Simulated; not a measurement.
# FeSi2 (Linzhiite) (P4/mmm): band structure with RPBE

Aim: the band structure of FeSi2 (Linzhiite) with RPBE.

Program: an electronic-structure code. These are calculated values, not measurements. Logs are shortened: lines on timing, memory, paths and dates and some standing lists are left out, and cuts for length are marked.

### Step 1. The crystal as given

Symmetry: P4/mmm, No. 123, tetragonal system. The conventional cell has a = 2.684 Å, b = 2.684 Å, c = 5.128 Å, α = 90.00°, β = 90.00°, γ = 90.00°. Around Fe (site symmetry 4/mmm) lie 8 Si at 2.35 Å and 4 Fe at 2.68 Å. Around Si (site symmetry 4mm) lie 4 Fe at 2.35 Å and 5 Si at 2.36 to 2.68 Å.

### Step 2. Band structure, RPBE, collinear spin, ferromagnetic start

Input file input.yaml:

```yaml
crystal:
  lattice:
    - [2.684, 0.0, 0.0]
    - [0.0, 2.684, 0.0]
    - [0.0, 0.0, 5.128]
  atoms:
    - { symbol: Fe, position: [0.0, 0.0, 0.0], spin: 3.0 }
    - { symbol: Si, position: [0.5, 0.5, 0.73] }
    - { symbol: Si, position: [0.5, 0.5, 0.27] }
hamiltonian:
  xc: rpbe
  pseudopotentials: { kind: paw }
magnetization:
  spin_polarized: true
kpoints:
  mp_grid: { grid: [10, 10, 5] }
  band_path:
    path:
      - [[0.0, 0.0, 0.0], [0.0, 0.5, 0.0], [0.5, 0.5, 0.0], [0.0, 0.0, 0.0], [0.0, 0.0, 0.5], [0.0, 0.5, 0.5], [0.5, 0.5, 0.5], [0.0, 0.0, 0.5]]
      - [[0.0, 0.5, 0.0], [0.0, 0.5, 0.5]]
      - [[0.5, 0.5, 0.0], [0.5, 0.5, 0.5]]
    npoints: 14
scf:
  occupations: { method: fermi_dirac, width: 0.05 }
  n_extra_bands: 7
output:
  forces: true
  stress: true
  eigenvalues: true
  fatbands: true
  write_density: true
  write_potential: true
  elf: true
  volumetric_format: npy
```

Potentials or basis: built-in PAW.

Command:

```console
> dft run input.yaml --threads 2 --pin off --max-ram 5632MiB --backend cpu --events-out ev --progress --plain --runs-dir out
```

Standard output:

```text
Warning: RAYON_NUM_THREADS=2 ignored (pool sized by the plan → 2); use --threads N
scf.n_extra_bands = 7 over 12 filled bands (N_el = 24.0): the run solves 19 bands
Engine: dft, x86_64-unknown-linux-gnu
Pseudopotentials: kind: paw
Pseudopotential: Fe, paw, valence charge 16, recommended cutoff 420 eV (normal), Fe.paw
Pseudopotential: Si, paw, valence charge 4, recommended cutoff 420 eV (normal), Si.paw
Functional definition: RPBE
  parameter kappa = 0.804
  parameter beta = 0.06672455060314922
  exchange = rpbe_x(kappa = kappa, mu = beta*pi^2/3)
  correlation = pbe_c(beta = beta)
Crystal: 3 atoms, lattice volume = 36.941 Å³
Basis set: ecut = 420 eV, 741 PW (Γ), exchange–correlation on 36×36×72 points (8 copies of the dense FFT grid, shifted against one another)
Bands: 19, of which v1, the nominal top of the filled ones, is band 12 counted from 1 (11 counted from 0)
Symmetry: 16 space group operations
Space group: P4/mmm (ITA 123), of the structure as read, at distance tolerance 3.3e-5 Å
Magnetic group: BNS 123.339 (UNI 999), of the structure as read, at distance tolerance 3.3e-5 Å
k-points: 63 of 500
Non-local potential: Fe, projectors of the file, l = 0: 3, l = 1: 2, l = 2: 3, l = 3: 1
Non-local potential: Si, projectors of the file, l = 0: 2, l = 1: 2, l = 2: 2
PAW form: soft (Blöchl's): semilocal exchange-correlation on the pseudo side does not see the compensation charge
PAW frozen core: Fe, regenerated for the run's functional, and the local potential with it (the file was generated under x = pbe(κ = 0.804, μ = 0.2195149727645171), c = pbe(β = 0.06672455060314922))
PAW frozen core: Si, regenerated for the run's functional, and the local potential with it (the file was generated under x = pbe(κ = 0.804, μ = 0.2195149727645171), c = pbe(β = 0.06672455060314922))
PAW one-centre angular grid: Fe, 590 points (default); XC on 64 Gauss nodes
PAW one-centre angular grid: Si, 110 points (default); XC on 64 Gauss nodes
Initial density: superposition of atomic densities (chi_scale 0.1, normalization cell)
Starting moments: Σ|m| = 3 μB on 1 of 3 sites
Initial wavefunctions: pseudopotential atomic-orbital guess
Functional: x = rpbe, c = pbe(β = 0.06672455060314922)
SCF iter   1: F=—  HF=-5764.056399 eV  |F-HF|=—  |Δ(HF+E_count)|=         —  Δρ=2.01e-1 (↑2.01e-1 ↓1.30e-1)  dr2=2.36e0  dr2_m=8.93e0  M=0.187 μB ∫|m|=0.466 μB  β_m=0.30  ethr=3.10e-3  ⟨swp⟩=6.0  Hψ=12136  notcnv=0
Mixer restart at iter 1: flushing history
preconditioner: auto → none  [metal: Δε(μ)=0.036 eV  Ē_g=9.712 eV  σ=0.050 eV  W_gap=0.18  n_scr=8 (ndim 8)  ℏωp=24.4 eV  f_vac=0.000  D(μ)=1.26/eV (n_scr^D=8)  sad-step TF]
SCF iter   2: F=—  HF=-5762.755524 eV  |F-HF|=—  |Δ(HF+E_count)|=    1.30e0  Δρ=1.16e-1 (↑1.07e-1 ↓1.16e-1)  dr2=1.41e0  dr2_m=4.05e0  M=0.263 μB ∫|m|=0.515 μB  β_m=0.55  ethr=3.10e-3  ⟨swp⟩=2.4  Hψ=4931  notcnv=0  defer=184
SCF iter   3: F=—  HF=-5767.051883 eV  |F-HF|=—  |Δ(HF+E_count)|=    4.30e0  Δρ=1.54e-1 (↑1.54e-1 ↓6.76e-2)  dr2=1.93e1  dr2_m=6.78e-1  M=0.103 μB ∫|m|=0.249 μB  β_m=0.32  ethr=3.10e-3  ⟨swp⟩=4.0  Hψ=6378  notcnv=0  defer=191  recentre
SCF iter   4: F=—  HF=-5763.834567 eV  |F-HF|=—  |Δ(HF+E_count)|=    3.22e0  Δρ=3.31e-2 (↑3.17e-2 ↓3.31e-2)  dr2=7.73e-2  dr2_m=3.43e-1  M=0.161 μB ∫|m|=0.308 μB  β_m=0.39  ethr=3.10e-3  ⟨swp⟩=3.6  Hψ=6329  notcnv=0  defer=184
SCF iter   5: F=—  HF=-5764.013696 eV  |F-HF|=—  |Δ(HF+E_count)|=   1.79e-1  Δρ=4.90e-3 (↑4.90e-3 ↓2.63e-3)  dr2=1.17e-2  dr2_m=2.46e-3  M=0.138 μB ∫|m|=0.211 μB  β_m=0.61  ethr=3.22e-4  ⟨swp⟩=3.2  Hψ=5226  notcnv=0  defer=188
SCF iter   6: F=—  HF=-5764.015506 eV  |F-HF|=—  |Δ(HF+E_count)|=   1.81e-3  Δρ=3.73e-3 (↑1.41e-3 ↓3.73e-3)  dr2=7.05e-3  dr2_m=5.47e-4  M=0.135 μB ∫|m|=0.196 μB  β_m=0.69  ethr=4.89e-5  ⟨swp⟩=2.3  Hψ=3595  notcnv=0  defer=188
SCF iter   7: F=—  HF=-5764.014928 eV  |F-HF|=—  |Δ(HF+E_count)|=   5.77e-4  Δρ=1.40e-3 (↑1.40e-3 ↓6.75e-4)  dr2=1.47e-3  dr2_m=8.47e-5  M=0.121 μB ∫|m|=0.165 μB  β_m=0.75  ethr=2.94e-5  ⟨swp⟩=2.5  Hψ=4108  notcnv=0  defer=188
SCF iter   8: F=—  HF=-5764.015281 eV  |F-HF|=—  |Δ(HF+E_count)|=   3.53e-4  Δρ=8.76e-4 (↑8.76e-4 ↓2.21e-4)  dr2=3.33e-4  dr2_m=6.51e-5  M=0.119 μB ∫|m|=0.162 μB  β_m=0.87  ethr=6.11e-6  ⟨swp⟩=2.1  Hψ=2809  notcnv=0  defer=188
SCF iter   9: F=—  HF=-5764.015321 eV  |F-HF|=—  |Δ(HF+E_count)|=   3.96e-5  Δρ=1.91e-4 (↑1.91e-4 ↓1.71e-4)  dr2=7.32e-7  dr2_m=1.08e-5  M=0.114 μB ∫|m|=0.154 μB  β_m=0.89  ethr=1.39e-6  ⟨swp⟩=2.1  Hψ=2929  notcnv=0  defer=188
SCF iter  10: F=—  HF=-5764.015318 eV  |F-HF|=—  |Δ(HF+E_count)|=   2.49e-6  Δρ=5.86e-5 (↑4.15e-5 ↓5.86e-5)  dr2=1.98e-7  dr2_m=8.35e-7  M=0.111 μB ∫|m|=0.150 μB  β_m=0.93  ethr=3.05e-9  ⟨swp⟩=2.5  Hψ=4128  notcnv=0  defer=188
SCF iter  11: F=—  HF=-5764.015318 eV  |F-HF|=—  |Δ(HF+E_count)|=   1.65e-7  Δρ=5.66e-6 (↑5.66e-6 ↓5.13e-6)  dr2=2.53e-8  dr2_m=5.90e-9  M=0.110 μB ∫|m|=0.148 μB  β_m=0.96  ethr=8.26e-10  ⟨swp⟩=2.1  Hψ=3968  notcnv=0  defer=188
SCF iter  12: F=—  HF=-5764.015318 eV  |F-HF|=—  |Δ(HF+E_count)|=   8.13e-9  Δρ=3.81e-6 (↑3.81e-6 ↓9.63e-7)  dr2=3.73e-9  dr2_m=1.83e-9  M=0.110 μB ∫|m|=0.148 μB  β_m=0.98  ethr=1.05e-10  ⟨swp⟩=2.5  Hψ=3649  notcnv=0  defer=188
SCF iter  13: F=—  HF=-5764.015318 eV  |F-HF|=—  |Δ(HF+E_count)|=  5.30e-10  Δρ=4.03e-7 (↑4.03e-7 ↓1.17e-7)  dr2=3.27e-11  dr2_m=2.02e-11  M=0.110 μB ∫|m|=0.148 μB  β_m=0.92  ethr=1.55e-11  ⟨swp⟩=1.8  Hψ=2992  notcnv=0  defer=188
SCF iter  14: F=-5764.015318 eV  HF=-5764.015318 eV  |F-HF|=6.82e-11  |Δ(HF+E_count)|=  3.64e-12  Δρ=2.17e-7 (↑2.12e-7 ↓2.17e-7)  dr2=7.32e-11  dr2_m=1.17e-13  M=0.110 μB ∫|m|=0.148 μB  ethr=1.00e-12  ⟨swp⟩=10.0  Hψ=13020  notcnv=0
SCF 1 converged in 14 iterations: F = -5764.015318 eV  dr2 = 7.32e-11
NSCF: frozen V_eff on 129 k-points
SCF converged after 14 iterations
Magnetization: 0.1100 μB (12.0550 up, 11.9450 down)
Absolute magnetization: 0.1484 μB (∫|ρ↑−ρ↓|, with the PAW one-centre terms)
Spin contamination: 0.0014 ħ² per cell (⟨S²⟩ above its minimum at these occupations)
Per-site moments (μB) at R_I (Å): [(0.11861896894051506, 0.9690620106118083), (-0.0029525232675353986, 0.9690620106118083), (-0.0029525232675354585, 0.9690620106118083)]
Free energy (F): -5764.015318 eV
Harris-Foulkes:  -5764.015318 eV  (|F-HF|=6.82e-11)
Internal energy: -5764.006692 eV  (E = F + TS)
E sigma→0 (E₀):  -5764.011005 eV
Entropy (-TS):   -0.008626 eV (-2.875 meV/atom)
Fermi energy:    14.483938 eV
--- Per-component energies (eV) ---
  E_band       = -221.930723
  E_kinetic    = 447.681543
  E_local      = -3521.316999  (includes V_loc(G=0)·N_el)
  E_nonlocal   = 260.473393
  E_hartree    = 1572.027769
  E_xc         = -234.273051
  E_vxc        = -253.007159  (∫ρ·V_xc dr)
  E_paw        = -2400.399870  (= ΣΔE_a)
  E_vpaw       = -299.818530  (= ΣTr[D̂ρ^β])
  E_aug_tail   = 0.000814  (compensation charges beyond the density's cutoff)
  E_ewald      = -1888.104205
  E_core_change = -0.096085  (= ΣΔE_core)
  E_smearing   = -0.008626  (= −TS)
  E_closure    = 0.000000  (closes the sum)
  Σ components = -5764.015318   (vs F -5764.015318, Δ=0.00e0)
--- Forces (eV/Å), atoms counted from 1 ---
  atom   1  Fe    -0.00000000     0.00000000     0.00000000
  atom   2  Si     0.00000000     0.00000000    -0.56726183
  atom   3  Si     0.00000000     0.00000000     0.56726183
  max |Σ_I F_I| component: 1.11e-16 eV/Å
--- Stress (GPa, compression-positive) ---
        7.547135       0.000000       0.000000
        0.000000       7.547135       0.000000
        0.000000       0.000000       5.433987
  P = ⅓ Tr σ = 6.8428 GPa (68.428 kbar)
--- Band table (eV; the first three rows and the last of 126) ---
  k-point 0 ↑: bands = ["-72.8507", "-38.9073", "-38.9073", "-38.7321", "0.4656", "5.2388", "6.4546", "10.7872", "12.7638", "12.9057", "12.9057", "13.7518", "19.0378", "19.0378", "20.9247", "21.5826", "22.4139", "22.5193", "24.1007"]
  k-point 1 ↑: bands = ["-72.8506", "-38.9073", "-38.9073", "-38.7321", "0.6873", "3.9223", "7.9940", "10.7934", "12.6635", "12.8905", "12.8905", "13.7519", "19.0270", "19.2872", "19.2872", "21.2089", "22.9129", "22.9129", "22.9264"]
  k-point 2 ↑: bands = ["-72.8507", "-38.9073", "-38.9073", "-38.7321", "1.3316", "2.4922", "9.8449", "10.8035", "12.2543", "12.8664", "12.8664", "13.7522", "17.1840", "19.9293", "19.9293", "20.8390", "21.5464", "21.5464", "23.3476"]
  k-point 62 ↓: bands = ["-72.6811", "-38.8613", "-38.8613", "-38.6075", "6.9106", "9.1898", "9.1898", "10.0866", "11.0054", "11.0054", "12.6647", "14.8192", "15.0593", "15.0593", "15.7753", "17.0608", "18.3748", "18.7076", "21.9901"]
```

It took 13 s on 2 threads of Intel Xeon at 2.70GHz, shared host; peak memory 0.4 GiB.

What came out:

| Item | Value |
| --- | --- |
| Free energy | -5764.0153 eV |
| Pressure | 6.8 GPa |
| Largest force | 0.567 eV/Å |
| Band gap on the k mesh | none (metal or under the smearing width) |
| Net moment | 0.11 μB per cell |
| Absolute moment | 0.15 μB per cell |
| Site moments | Fe +0.12; Si -0.00 μB |

Forces in eV/Å, atoms in the order of the input:
```
Fe   0.000  0.000  0.000
Si   0.000  0.000 -0.567
Si   0.000  0.000  0.567
```

Stress tensor (GPa, compression positive):
```
7.55 0.00 0.00
0.00 7.55 0.00
0.00 0.00 5.43
```

Levels at the corners of the path, in eV from the Fermi level:
Spin up:
```tsv
point	band 10	band 11	band 12	band 13	band 14	band 15
Γ	-1.58	-1.58	-0.73	4.55	4.55	6.44
X	-3.25	-2.18	-1.16	0.04	1.41	2.25
M	-3.25	-2.30	0.05	0.47	2.57	2.96
Γ	-1.58	-1.58	-0.73	4.55	4.55	6.44
Z	-1.62	-1.62	-0.73	2.42	5.66	5.66
R	-2.52	-2.17	-1.18	0.50	2.26	4.84
A	-3.39	-1.86	0.05	0.38	0.38	1.17
Z	-1.62	-1.62	-0.73	2.42	5.66	5.66
X	-3.25	-2.18	-1.16	0.04	1.41	2.25
R	-2.52	-2.17	-1.18	0.50	2.26	4.84
M	-3.25	-2.30	0.05	0.47	2.57	2.96
A	-3.39	-1.86	0.05	0.38	0.38	1.17
```
Spin down:
```tsv
point	band 9	band 10	band 11	band 12	band 13	band 14	band 15	band 16
Γ	-1.62	-1.51	-1.51	-0.67	4.55	4.55	6.44	7.15
X	-3.89	-3.12	-2.13	-1.09	0.21	1.47	2.37	7.81
M	-4.50	-3.24	-2.22	0.34	0.46	2.64	2.97	2.97
Γ	-1.62	-1.51	-1.51	-0.67	4.55	4.55	6.44	7.15
Z	-2.41	-1.55	-1.55	-0.67	2.50	5.65	5.65	6.31
R	-3.18	-2.38	-2.12	-1.10	0.71	2.26	4.88	4.90
A	-3.39	-3.39	-1.76	0.34	0.43	0.43	1.17	2.84
Z	-2.41	-1.55	-1.55	-0.67	2.50	5.65	5.65	6.31
X	-3.89	-3.12	-2.13	-1.09	0.21	1.47	2.37	7.81
R	-3.18	-2.38	-2.12	-1.10	0.71	2.26	4.88	4.90
M	-4.50	-3.24	-2.22	0.34	0.46	2.64	2.97	2.97
A	-3.39	-3.39	-1.76	0.34	0.43	0.43	1.17	2.84
```

Caveat: the PAW data sets come from PBE, with cores solved anew for the run's functional, which leaves a small shift of forces and pressure; the starting moments weren't kept.
